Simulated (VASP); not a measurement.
CaCl2, 6 atoms in the cell. Symmetry: P4_2/mnm, No. 136, tetragonal system. The conventional cell has a = 6.405 Å, b = 6.405 Å, c = 4.184 Å, α = 90.00°, β = 90.00°, γ = 90.00°. Ca (site symmetry mmm) has 6 Cl at 2.75 Å as nearest neighbours. Cl (site symmetry m2m) is surrounded by 3 Ca at 2.75 Å. The cell comes from a database or a generator and needn't be the stable form of this composition.

| Property | Result |
| --- | --- |
| Program | VASP 6.6.1 |
| Task | single point |
| Functional | PBE |
| Potentials or basis | VASP PAW PBE potentials, release 64 (Ca_sv, Cl) |
| Cutoff | 520 eV |
| k mesh | 4 × 4 × 7 |
| Occupations | gaussian, width 0.011 eV |
| Spin | no spin polarisation |
| Further INCAR settings | ALGO = Fast; EDIFF = 1e-06 |

Potentials or basis: VASP PAW PBE potentials, release 64 (Ca_sv, Cl).

The run is started by

```sh
$ cat potpaw_PBE.64/Ca_sv/POTCAR potpaw_PBE.64/Cl/POTCAR > POTCAR
$ mpirun -np 1 vasp_std > vasp.out
```

Hardware: 1 thread of Intel(R) Xeon(R) Platinum 8375C CPU @ 2.90GHz (Ice Lake), on a shared host.

How long does it take, and how much memory?

Wall time 3.6 min on 1 thread of Intel(R) Xeon(R) Platinum 8375C CPU @ 2.90GHz (Ice Lake), with other jobs on the host, peak memory 0.31 GiB. Counts: scf iterations 26, k points 24.
